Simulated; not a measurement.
Strain and field gradients in TaNO

Cell: an entry of the Crystallography Open Database (COD), ions relaxed with PBE at fixed cell.

```yaml
crystal:
  lattice:
    - [6.49310, -1.94545, 0.00000]
    - [6.49310, 1.94545, 0.00000]
    - [-2.01263, 0.00000, 6.41719]
  atoms:
    - { symbol: Ta, position: [0.60279, 0.60279, 0.20760] }
    - { symbol: Ta, position: [0.39721, 0.39721, 0.79240] }
    - { symbol: Ta, position: [0.31029, 0.31029, 0.19477] }
    - { symbol: Ta, position: [0.68971, 0.68971, 0.80523] }
    - { symbol: N, position: [0.75950, 0.75950, 0.14821] }
    - { symbol: N, position: [0.24050, 0.24050, 0.85179] }
    - { symbol: N, position: [0.44546, 0.44546, 0.13675] }
    - { symbol: N, position: [0.55454, 0.55454, 0.86325] }
    - { symbol: O, position: [0.13382, 0.13382, 0.21104] }
    - { symbol: O, position: [0.86618, 0.86618, 0.78896] }
    - { symbol: O, position: [0.35975, 0.35975, 0.49327] }
    - { symbol: O, position: [0.64025, 0.64025, 0.50673] }
```

Atom numbers follow the list; atoms alike are taken as one site, whose name carries the number of the first.

All values are calculated (DFT, PBE, plane waves and PAW, scalar-relativistic, 420 eV cutoff, Γ-centred 8×8×5 k-points, Fermi–Dirac smearing 0.02 eV), not measured.

The cell is stretched along z (the third Cartesian axis of the run's cell), x and y held, and the ions relax again each time.

4 of the 6 sets of like atoms are followed.

| strain along z (%) | Ta1: V along z (10²¹ V/m²) | Ta3: V along z (10²¹ V/m²) | N7: V along z (10²¹ V/m²) | O11: V along z (10²¹ V/m²) |
| --- | --- | --- | --- | --- |
| -3 | -11.51 | -15.96 | -0.26 | 0.37 |
| -2 | -7.42 | -12.62 | -0.13 | 0.65 |
| -1 | -3.42 | -9.50 | 0.02 | 0.94 |
| 0 | 0.65 | -6.57 | 0.15 | 1.23 |
| +1 | 4.54 | -3.73 | 0.27 | 1.54 |
| +2 | 8.62 | -0.94 | 0.44 | 1.86 |
| +3 | ? | ? | ? | ? |

Task: Estimate the row at +3 % from the others.

Result: Ta1: 12.35; Ta3: 1.96; N7: 0.59; O11: 2.18. Worked for Ta1: a straight line through the other 6 rows has a slope of 4.017 × 10²¹ V/m² per per cent of strain and gives 12.64 at +3 %, against 12.35 from the run, so the response is nearly linear here. Worked for Ta3: a straight line through the other 6 rows has a slope of 2.993 × 10²¹ V/m² per per cent of strain and gives 2.26 at +3 %, against 1.96 from the run, so the response is nearly linear here.

At this cell the principal stresses reach 5 GPa in size with PBE, which can matter for small gradients. Without spin–orbit coupling the gradients at and beside Ta can be off by some per cent, at some sites by more. With these PAW files V_zz is typically within 2 to 3 % of all-electron values, but misses above 10 % occur on Ta.

Timing: 7 timed runs behind this (inputs of 12 atoms) took 31 to 64 s of wall time each (median 50 s), on 4 threads of Intel Xeon 6975P-C (Granite Rapids). Launch command: `dft run input.yaml --threads 4 --pin off --max-ram 8192MiB --backend cpu --events-out ev --progress --plain --runs-dir out`. The hosts were shared, and the program was a development build.
